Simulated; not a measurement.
# GaSb (F-43m), symmetry broken, then relaxed

These are results of DFT PBE, scalar-relativistic, plane waves, PAW, not measurements. The runs took a 420 eV cutoff, a Γ-centred 10×10×10 mesh and Gaussian smearing (0.15 eV). No spin polarisation. Energies are free energies at this smearing, counted from the undisturbed cell; pressure is positive in compression.

The undisturbed cell (relaxed at this level):

```xyz
2
Lattice="0.0000 3.1069 3.1069 3.1069 0.0000 3.1069 3.1069 3.1069 0.0000" Properties=species:S:1:pos:R:3 pbc="T T T"
Ga    0.0000    0.0000    0.0000
Sb    4.6604    4.6604    4.6604
```

The atoms are displaced (Å, in the unstrained cell):

```
atom ux uy uz
 Ga1  -0.188  -0.061  -0.172
 Sb2   0.188   0.061   0.172
```

Cell and atoms are then relaxed.

Task: Does the relaxation return to the undisturbed structure?

Result: Yes (up to a choice of domain or origin): same space group and volume, and an energy 0.0 meV/atom from it. The disturbance itself cost 671.3 meV/atom. The final space group reads F-43m (tolerance 0.05 Å) and the volume changes by 0.14 %.

Final structure:

```yaml
crystal:
  lattice:
    - [0.00058, 3.10789, 3.10932]
    - [3.10884, 0.00113, 3.10877]
    - [3.10949, 3.10799, 0.00048]
  atoms:
    - { symbol: Ga, position: [0.00002, 0.99994, 0.00000] }
    - { symbol: Sb, position: [0.74998, 0.75006, 0.75000] }
```

The relaxation, step by step (energy from the first step; small jumps at an unchanged geometry come where the plane waves are selected anew for the new cell):

| step | ΔE (meV/atom) | largest force component (eV/Å) | pressure (GPa) |
| --- | --- | --- | --- |
| 1 | 0.0 | 3.841 | 7.31 |
| 2 | -624.6 | 0.822 | 2.03 |
| 3 | -670.7 | 0.004 | 0.51 |
| 4 | -671.3 | 0.001 | -0.06 |
| 5 | -671.3 | 0.001 | -0.06 |

Wall time of the runs with 2 atoms in the input, where recorded: PBE single point (2 runs), 5.6 to 23 s each on 1 to 2 threads; PBE cell relaxation, 1.9 min on 2 threads. They ran on Arm Neoverse V1 or Intel Xeon Platinum 8488C (Sapphire Rapids). Launch command of the longest: `dft run input.yaml --threads 2 --pin off --max-ram 5120MiB --backend cpu --events-out ev --progress --plain --runs-dir out`. The times give a sense of scale, and aren't a controlled comparison. The hosts were shared, so the times are rough. The program was a development build.
